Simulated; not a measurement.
Input file of a DFT run on MnPd with the program:

```yaml
crystal:
  lattice:
    - [2.9027235184, 0.0, 0.0]
    - [0.0, 2.9027235184, 0.0]
    - [0.0, 0.0, 3.6170538107]
  atoms:
    - { symbol: Mn, position: [0.0, 0.0, 0.0], spin: 3.5 }
    - { symbol: Pd, position: [0.5, 0.5, 0.5] }
basis:
  ecutwfc: 420
  ecutrho_ratio: 4
kpoints:
  mp_grid: { grid: [12, 12, 10] }
hamiltonian:
  xc: pbesol
scf:
  occupations: { method: gaussian, width: 0.05 }
output:
  forces: true
  stress: true
  eigenvalues: true
  populations: true
magnetization:
  spin_polarized: true
relax:
  f_tol: 0.01
  max_steps: 60
  cell: { stress_tol: 0.04 }
```

Launched as:
```sh
dft run input.yaml --threads 4 --pin off --max-ram 7168MiB --backend cpu --events-out ev --progress --plain --runs-dir out
```

The chain of runs began from a cell as deposited in COD, expanded in volume. The relaxation kept the space group but changed the cell's proportions, one axis by 5 % at equal volume, so the results may not describe the measured structure.

What the program printed, in part:

```
Pseudopotentials: kind: paw
Pseudopotential: Mn, paw, valence charge 15, recommended cutoff 420 eV (normal), Mn.paw
Pseudopotential: Pd, paw, valence charge 18, recommended cutoff 420 eV (normal), Pd.paw
Crystal: 2 atoms, lattice volume = 30.477 Å³
Basis set: ecut = 420 eV, 593 PW (Γ), exchange–correlation on 40×40×50 points (8 copies of the dense FFT grid, shifted against one another)
Bands: 23, of which v1, the nominal top of the filled ones, is band 17 counted from 1 (16 counted from 0)
Symmetry: 16 space group operations
Space group: P4/mmm (ITA 123), of the structure as read, at distance tolerance 3.1e-5 Å
Magnetic group: BNS 123.339 (UNI 999), of the structure as read, at distance tolerance 3.1e-5 Å
k-points: 168 of 1440
Initial density: superposition of atomic densities (chi_scale 0.1, normalization cell)
Starting moments: Σ|m| = 3.5 μB on 1 of 2 sites
Initial wavefunctions: pseudopotential atomic-orbital guess
Functional: x = pbesol(κ = 0.804, μ = 0.12346), c = pbesol(β = 0.046)
```

SCF trace (energy estimate counted from the last row; the run made several SCF loops, for ionic steps, more bands or searches for a lower state, numbered loop.iteration):
```
iteration  ΔE (eV)  density residual (eV)  M (μB)
      1.1   -2.143                 2.51e1   3.541
      1.2   -0.103                 2.75e0   3.996
      1.3    0.210                1.57e-1   4.219
      1.4    0.073                4.15e-2   4.342
      1.5    0.057                3.81e-2   4.369
      1.6    0.049                1.49e-1   4.347
      1.7    0.062                6.34e-3   4.366
      1.8    0.064                1.82e-4   4.366
      1.9    0.064                1.51e-6   4.366
     1.10    0.064                2.82e-8   4.366
     1.11    0.064                2.05e-8   4.366
     1.12    0.064                1.54e-9   4.367
     1.13    0.064               2.69e-11   4.367
        …        …                      …       …
      8.7    0.000               1.74e-10   4.381
      8.8    0.000               1.24e-11   4.381
      8.9    0.000               3.42e-12   4.381
     8.10    0.000               1.54e-12   4.381
```

```
SCF converged after 10 iterations
Magnetization: 4.3809 μB (18.6904 up, 14.3096 down)
Absolute magnetization: 4.4414 μB (∫|ρ↑−ρ↓|, with the PAW one-centre terms)
Per-site moments (μB) at R_I (Å): [(3.84734, 1.10028), (0.38902, 1.10028)]
Free energy (F): -10775.543893 eV
E sigma→0 (E₀):  -10775.543505 eV
Entropy (-TS):   -0.000775 eV (-0.387 meV/atom)
Fermi energy:    18.074376 eV
--- Per-component energies (eV) ---
  E_band       = -374.835769
  E_kinetic    = 815.030975
  E_local      = -3621.270075  (includes V_loc(G=0)·N_el)
  E_nonlocal   = 467.879063
  E_hartree    = 1475.425937
  E_xc         = -279.750554
  E_vxc        = -355.180444  (∫ρ·V_xc dr)
  E_paw        = -4958.581867  (= ΣΔE_a)
  E_vpaw       = -632.147305  (= ΣTr[D̂ρ^β])
  E_aug_tail   = 0.000193  (compensation charges beyond the density's cutoff)
  E_ewald      = -4674.748964
  E_core_change = 0.472174  (= ΣΔE_core)
  E_smearing   = -0.000775  (= −TS)
--- Forces (eV/Å), atoms counted from 1 ---
  atom   1  Mn     0.00000000     0.00000000     0.00000000
  atom   2  Pd     0.00000000     0.00000000     0.00000000
--- Stress (GPa, compression-positive) ---
        0.022875       0.000000       0.000000
        0.000000       0.022875       0.000000
        0.000000       0.000000      -0.019505
  P = ⅓ Tr σ = 0.0087 GPa (0.087 kbar)
--- Relaxed structure (7 steps of the walk, 7 accepted, 1 SCFs on fresh bases) ---
  F+E_penalty+E_count = -10775.54389270 eV   max|allowed force component| = 1.114e-29 eV/Å   (the final SCF, on the basis selected at the relaxed cell)
  cell:  # Å, volume = 28.8016 Å³
    - [2.92115, 0.00000, 0.00000]
    - [0.00000, 2.92115, 0.00000]
    - [0.00000, 0.00000, 3.37528]
  atoms:
    - { symbol: Mn, position: [0.00000, 0.00000, 0.00000] }
    - { symbol: Pd, position: [0.5, 0.5, 0.50000] }
--- Löwdin populations: 2 sites ---
  site symbol       q [e]    m [muB]
     0     Mn     14.9537     4.0700
     1     Pd     17.3886     0.3666
```

In short (PBEsol): final volume 14.40 Å³/atom, energy lowered by 31.8 meV/atom, pressure 0.0 GPa, gap on the mesh zero (metallic), site spin moments Mn 3.85; Pd 0.39 μB.

Cost: 31 s on 4 threads of Intel(R) Xeon(R) 6975P-C (Granite Rapids), on a shared host, peak memory 0.5 GiB.

Total energies depend on the potentials used, so only differences within one code and one set of settings carry meaning.

Site moments are of spin, integrated over atomic spheres. Only parallel moments were tried, so the real magnetic order may be another.
